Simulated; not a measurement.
# CsAu: a single-point run

The task is a single-point run on CsAu. The structure is shown as the input types it.

Program: an electronic-structure code. Level of theory: DFT, LDA, PAW with the program's default frozen-core files, scalar-relativistic. These are calculated values, not measurements.

### 1 The system as given

The structure is cubic, space group Pm-3m (No. 221). The conventional cell has a = 4.283 Å, b = 4.283 Å, c = 4.283 Å, α = 90.00°, β = 90.00°, γ = 90.00°. Cs (site symmetry m-3m) has 8 Au at 3.71 Å as nearest neighbours. Au (site symmetry m-3m) has 8 Cs at 3.71 Å as nearest neighbours.

Structure file:

```cif
data_structure
_symmetry_space_group_name_H-M 'P 1'
_symmetry_Int_Tables_number 1
_cell_length_a 4.2829
_cell_length_b 4.2829
_cell_length_c 4.2829
_cell_angle_alpha 90.000
_cell_angle_beta 90.000
_cell_angle_gamma 90.000
_cell_volume 78.56
loop_
_atom_site_label
_atom_site_type_symbol
_atom_site_fract_x
_atom_site_fract_y
_atom_site_fract_z
_atom_site_occupancy
Cs1 Cs 0.00000 0.00000 0.00000 1
Au1 Au 0.50000 0.50000 0.50000 1
```

### 2 Running it

input.yaml

```yaml
crystal:
  lattice:
    - [4.28285436, 0.0, 0.0]
    - [0.0, 4.28285436, 0.0]
    - [0.0, 0.0, 4.28285436]
  atoms:
    - { symbol: Cs, position: [0.0, 0.0, 0.0] }
    - { symbol: Au, position: [0.5, 0.5, 0.5] }
kpoints:
  mp_grid: { grid: [7, 7, 7] }
scf:
  occupations: { method: fermi_dirac, width: 0.02 }
  convergence: { dr2_threshold: 1.0e-20 }
  max_iter: 60
hamiltonian:
  xc: lda
  pseudopotentials: { kind: paw }
output:
  forces: true
  stress: true
  eigenvalues: true
  efg: { contact_densities: true }
basis:
  ecutwfc: 350
```

The run is started by

```
dft run input.yaml --threads 1 --pin off --max-ram 2048MiB --backend cpu --events-out ev --progress --plain --runs-dir out
```

What happens when this is run?

The program finished normally, with warnings (cutoff below recommended, gradients without spin orbit). Its log warns: «basis.ecutwfc = 350 eV is below the records' recommended 420 eV ...»

In the input, scf.convergence.dr2_threshold is 1.0e-20. The risk: threshold needlessly tight. Once met, so tight a threshold does no harm; it costs cycles.

Run again and compare: delete scf.convergence.dr2_threshold (the default then holds).

Run times: of two timed runs behind this (inputs of 2 atoms), the shorter took 4.2 s of wall time and the longer 4.3 s, on one thread of Arm Neoverse V1. The hosts were shared, so the times are rough. The program was a development build.
